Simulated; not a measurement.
## WO₂: do the settings matter for the field gradients?

Cell: a measured structure from the Crystallography Open Database (COD).

Space group P2_1/c (No. 14); a = 5.5635, b = 4.8986, c = 5.6644 Å, β = 120.44°.

| site | Wyckoff | site symmetry | x | y | z |
| --- | --- | --- | --- | --- | --- |
| W | 4e | 1 | 0.7691 | 0.0088 | 0.7838 |
| O5 | 4e | 1 | 0.8862 | 0.7788 | 0.1207 |
| O9 | 4e | 1 | 0.6099 | 0.3019 | 0.9084 |

One atom of each set is listed.

Reference run. Level of theory: DFT, PBE, plane waves and PAW, scalar-relativistic, collinear spin, 420 eV cutoff, Γ-centred 8×8×8 k-points, Fermi–Dirac smearing 0.05 eV. Start moments as typed (μB): 2 on each W, none on the rest.

Task: The input is changed as follows: `hamiltonian.xc`: pbe → revpbe. What happens to V_zz (10²¹ V/m²) and η?

Result: 

```csv
site,V_zz reference,η reference,V_zz changed,η changed
W,-7.88,0.65,-8.07,0.64
O5,3.37,0.61,3.49,0.63
O9,-2.78,0.71,-2.92,0.70
```

The largest change of V_zz is on W, from -7.88 to -8.07. In per cent, |V_zz| changes by +2 on W, +4 to +5 on O (all sites that start above 2). Its pressure is 10 GPa, against 6 GPa in the reference run. SCF iterations: 11 and 12.

On the reference run: At this cell the PBE pressure is 6 GPa, so with PBE the cell would grow if it were relaxed. The largest force is 0.3 eV/Å, so the atoms aren't at the calculated equilibrium and relaxing them would move these values. With no gap above 0.1 eV, as in a metal, the gradients converge slowly in k; expect changes of a tenth or more on a denser mesh. Without spin–orbit coupling the gradients at and beside W can be off by some per cent, at some sites by more. The start moments die out, and the run ends without spin.

Cost: of two timed runs behind this (inputs of 12 atoms), the shorter took 99 s of wall time and the longer 1.8 min, on 4 threads of Intel Xeon Platinum 8259CL (Skylake/Cascade Lake). Launch command: `dft run input.yaml --threads 4 --pin off --max-ram 8192MiB --backend cpu --events-out ev --progress --plain --runs-dir out`. The hosts were shared, so the times are rough. The program was a development build.
